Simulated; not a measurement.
## How fast does Ag move in AlP?

Level of theory: DFT PBEsol, scalar-relativistic, plane waves, PAW. (420 eV cutoff, 2×2×2 k-mesh, shifted by half a step, Gaussian smearing of 0.02 eV, no spin polarisation)

Host crystal, relaxed:

```cif
data_structure
_symmetry_space_group_name_H-M 'P 1'
_symmetry_Int_Tables_number 1
_cell_length_a 3.8687
_cell_length_b 3.8687
_cell_length_c 3.8687
_cell_angle_alpha 60.000
_cell_angle_beta 60.000
_cell_angle_gamma 60.000
_cell_volume 40.94
loop_
_atom_site_label
_atom_site_type_symbol
_atom_site_fract_x
_atom_site_fract_y
_atom_site_fract_z
_atom_site_occupancy
Al1 Al 0.00000 0.00000 0.00000 1
P1 P 0.75000 0.75000 0.75000 1
```

In a supercell of 32 host sites with charge +1, interstitial Ag hops to an equivalent place, moving 3.87 Å. Climbing-image nudged elastic band at fixed cell; the order of the saddle wasn't checked, and the small cell leaves errors of about a tenth of an eV.

```tsv
image	path (Å)	E − E(0) (eV)
0	0.00	0.000
1	1.29	0.536
2	2.52	0.217
3	3.74	0.534
4	4.97	0.000
```

What are the barriers forward and back, and what attempt frequency does the shape suggest?

Forward 0.54 eV, back 0.54 eV, the ends being level. For a sinusoidal profile E_b sin²(πx/l), with the Ag atom alone moving, ν = (1/l)√(E_b/2m) = 1.3×10¹² s⁻¹, within an order of magnitude of the customary 10¹³ s⁻¹; a true prefactor needs the vibrations at the minimum and at the saddle.

With ν = 10¹³ s⁻¹, give the forward jump rate along this one path, the wait 1/k for that jump, the diffusivity D ≈ l²k and the distance √(Dt) covered in an hour at 300, 600 and 1000 K, taking the host as solid throughout.

k = ν exp(−E_b/k_BT):
| T (K) | k (1/s) | wait (s) | D (cm²/s) | √(Dt) in 1 h (nm) |
| --- | --- | --- | --- | --- |
| 300 | 9931 | 1.0×10⁻⁴ | 1.5×10⁻¹¹ | 2313 |
| 600 | 3.2×10⁸ | 3.2×10⁻⁹ | 4.7×10⁻⁷ | 4.1×10⁵ |
| 1000 | 2.0×10¹⁰ | 5.0×10⁻¹¹ | 3.0×10⁻⁵ | 3.3×10⁶ |

D = l²k holds for six equivalent jumps in three dimensions (z l²k/6) and is a scale otherwise. Long-range transport needs a connected net of such jumps, and traps slow it. D is that of an interstitial already there. An error of 0.1 eV in the barrier changes k by a factor of 48 at 300 K and 3.2 at 1000 K.

Cost: 1 run of about 19 core-minutes, on Arm Neoverse V2 (shared hosts).